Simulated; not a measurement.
# Symmetry broken, then relaxed in CdTe

The calculation used an electronic-structure code, DFT PBEsol, scalar-relativistic, plane waves, PAW. Settings: plane waves to 420 eV, k-mesh 8×8×8 (Γ-centred), Gaussian smearing 0.05 eV. No spin polarisation. Energies are free energies at this smearing, counted from the undisturbed cell; pressure is positive in compression.

Zero of the scan (relaxed at this level):

```yaml
crystal:
  lattice:
    - [0.00000, 3.24467, 3.24467]
    - [3.24467, 0.00000, 3.24467]
    - [3.24467, 3.24467, 0.00000]
  atoms:
    - { symbol: Cd, position: [0.00000, 0.00000, 0.00000] }
    - { symbol: Te, position: [0.75000, 0.75000, 0.75000] }
```

The atoms are displaced (Å, in the unstrained cell):

```tsv
atom	ux	uy	uz
Cd1	0.000	-0.018	-0.005
Te2	0.000	0.018	0.005
```

The cell is strained by (-0.0335, 0.0930, -0.0257, 0.0494, -0.0503, 0.0637) (xx, yy, zz, yz, xz, xy; engineering shear). Cell and atoms are then relaxed.

Problem. Does the relaxation return to the undisturbed structure?

Solution. Yes (up to a choice of domain or origin): same space group and volume, and an energy 0.1 meV/atom from it. The disturbance itself cost 66.4 meV/atom. The final space group reads F-43m (tolerance 0.05 Å) and the volume changes by 0.00 %.

Final structure:

```
Cd Te
1.0
     0.00010    3.25945    3.24080
     3.23527    0.00302    3.23860
     3.23741    3.25967    0.00000
Cd Te
1 1
Direct
  0.00008 0.99972 0.00010
  0.74992 0.75028 0.74990
```

The relaxation, step by step (energy from the first step; small jumps at an unchanged geometry come where the plane waves are selected anew for the new cell):

| step | ΔE (meV/atom) | largest force component (eV/Å) | pressure (GPa) |
| --- | --- | --- | --- |
| 1 | 0.0 | 0.542 | -0.58 |
| 2 | -52.3 | 0.204 | 0.48 |
| 3 | -63.7 | 0.067 | 0.05 |
| 4 | -66.4 | 0.001 | 0.00 |
| 5 | -66.3 | 0.001 | 0.00 |

Frames along the relaxation (Å, eV/Å):

```xyz
2
Lattice="0.022 3.627 3.242 3.054 0.184 3.080 3.239 3.650 -0.001" Properties=species:S:1:pos:R:3:forces:R:3 pbc="T T T" step=1
Cd    0.000   -0.020   -0.005   -0.354    0.542   -0.368
Te    4.737    5.615    4.745    0.354   -0.542    0.368
2
Lattice="0.022 3.433 3.199 3.116 0.086 3.137 3.186 3.441 0.014" Properties=species:S:1:pos:R:3:forces:R:3 pbc="T T T" step=2
Cd   -0.025    0.032   -0.030    0.067   -0.204    0.080
Te    4.768    5.188    4.792   -0.067    0.204   -0.080
2
Lattice="0.004 3.346 3.219 3.182 0.029 3.198 3.204 3.348 0.003" Properties=species:S:1:pos:R:3:forces:R:3 pbc="T T T" step=3
Cd   -0.008    0.011   -0.009    0.021   -0.067    0.025
Te    4.801    5.031    4.824   -0.021    0.067   -0.025
2
Lattice="0.000 3.259 3.241 3.235 0.003 3.239 3.237 3.260 0.000" Properties=species:S:1:pos:R:3:forces:R:3 pbc="T T T" step=4
Cd   -0.001    0.001   -0.001    0.001   -0.001    0.001
Te    4.855    4.891    4.860   -0.001    0.001   -0.001
2
Lattice="0.000 3.259 3.241 3.235 0.003 3.239 3.237 3.260 0.000" Properties=species:S:1:pos:R:3:forces:R:3 pbc="T T T" step=5
Cd   -0.001    0.001   -0.001    0.001   -0.001    0.001
Te    4.855    4.891    4.860   -0.001    0.001   -0.001
```

Cost: 3 runs of about 4.7 core-minutes in all, on AMD EPYC 7R43 (Zen 3) (shared hosts).